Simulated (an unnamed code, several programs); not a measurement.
An 8-atom cell of Ca2NF (I4_1/amd) from a materials database, relaxed with r2SCAN in the unnamed code (plane waves, PAW): the symmetry is I4_1/amd (No. 141, tetragonal); conventional cell a = 4.878 Å, c = 10.275 Å, 15.28 Å³ an atom. Ca has 3 N at 2.36–2.45 Å and 3 F at 2.45–2.78 Å; N has 6 Ca at 2.36–2.45 Å; F has 6 Ca at 2.45–2.78 Å. The cell was then scaled with its shape and fractional coordinates held, which makes it stiffer than a relaxed compression. The values are computed, spin-unpolarised, and not measurements.

| V (Å³/atom) | E (meV/atom) |
| --- | --- |
| 14.365 | 16.93 |
| 15.282 | 0.00 |
| 15.740 | 3.58 |
| 16.199 | 13.66 |

(1) Pass a cubic E = c₀ + c₁u + c₂u² + c₃u³, with u = V − 15.396 Å³, through these points.

(2) Where is the minimum, and what bulk modulus follows?

(3) Predict the energy and the pressure at the withheld volume, 14.823 Å³.

Results:

(1) c₀ = 0.22, c₁ = +3.976, c₂ = 17.501, c₃ = -2.0107 (meV and Å³).

(2) dE/du = 0 at u = -0.111, so V₀ = 15.28 Å³. B = V₀ d²E/dV² = 15.28 × (2c₂ + 6c₃u) = 15.28 × 36.348 = 556 meV/Å³, and 1 meV/Å³ is 0.16022 GPa: 89 GPa. A third-order Birch-Murnaghan fit to all five points gives 15.28 Å³ and 88 GPa.

(3) With u = -0.573: E ≈ 4.07 meV and P = −dE/dV ≈ +2.89 GPa. The run gives 4.02 meV and, from its stress, +2.88 GPa.

Run times: 5 of the runs behind this (r2SCAN single point; inputs of 8 atoms) took 8.7 to 9.8 s of wall time each (median 9.6 s), on 2 threads of Arm Neoverse V2. Launch command: `dft run input.yaml --threads 2 --pin off --max-ram 3686MiB --backend cpu --events-out ev --progress --plain --runs-dir out`. The hosts were shared, so the times are rough. The unnamed code was a development build.
